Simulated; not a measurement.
(110) slab cut from the bulk of LiPb, 15 Å of vacuum:

```yaml
crystal:
  lattice:
    - [3.51509, 0.00000, 0.00000]
    - [0.00000, 4.97109, 0.00000]
    - [0.00000, 0.00000, 24.94219]
  atoms:
    - { symbol: Li, position: [0.50000, 0.00000, 0.30070] }
    - { symbol: Pb, position: [0.00000, 0.50000, 0.30070] }
    - { symbol: Li, position: [0.50000, 0.50000, 0.40035] }
    - { symbol: Pb, position: [0.00000, 0.00000, 0.40035] }
    - { symbol: Li, position: [0.50000, 0.00000, 0.50000] }
    - { symbol: Pb, position: [0.00000, 0.50000, 0.50000] }
    - { symbol: Li, position: [0.50000, 0.50000, 0.59965] }
    - { symbol: Pb, position: [0.00000, 0.00000, 0.59965] }
    - { symbol: Li, position: [0.50000, 0.00000, 0.69930] }
    - { symbol: Pb, position: [0.00000, 0.50000, 0.69930] }
```

Computed with DFT PBEsol, scalar-relativistic, plane waves, PAW. Settings: cutoff 420 eV, Γ-centred mesh 10×7×1 on the computed 10-atom cell, Gaussian smearing of 0.10 eV; no spin polarisation. The cell repeats along c with a dipole correction in the vacuum.

This base run converges in 7 iterations with a largest force of 0.170 eV/Å and a work function of 3.80 eV on the top face.

Settings are then changed, some of them on purpose to poor values; changes count from the base run, and γ keeps the base's bulk energy.

Problem. What does each change do? the slab 1 repeat of the bulk cell thicker; the slab 2 repeats of the bulk cell thinner; vacuum of 22 Å; functional PBE; isolated along c; field of 0.1 V/Å along c; k mesh 5×3×1.

Solution. 
```
                                     change    outcome  SCF iterations  ΔE at zero smearing (meV/atom)  Δγ (J/m²)  Δφ top (eV)  largest force (eV/Å)
 the slab 1 repeat of the bulk cell thicker  converged               7                           -11.6     +0.044        +0.08                 0.165
the slab 2 repeats of the bulk cell thinner  converged               7                           +82.6     +0.012        +0.14                 0.028
                             vacuum of 22 Å  converged               7                             0.0      0.000         0.00                 0.170
                             functional PBE  converged               7                                                   -0.08                 0.169
                           isolated along c  converged               7                             0.0      0.000         0.00                 0.170
                   field of 0.1 V/Å along c  converged               8                            -0.7                                         0.173
                               k mesh 5×3×1  converged               8                            +8.8     +0.040        -0.06                 0.173
```

Settings at which electrons spill into the vacuum are left out.

Spin-orbit coupling is left out, which matters for the bands of heavy elements.

Wall-clock times: PBEsol cell relaxation (2 atoms), 7.7 s; PBEsol single point (7 runs, 6 to 12 atoms), 8.8 to 46 s each; PBE single point (10 atoms), 43 s. They ran on 2 threads of Arm Neoverse V1. Launch command: `dft run input.yaml --threads 2 --pin off --max-ram 5632MiB --backend cpu --events-out ev --progress --plain --runs-dir out`. The times give a sense of scale, and aren't a controlled comparison. The hosts were shared, so the times are rough. The program was a development build.
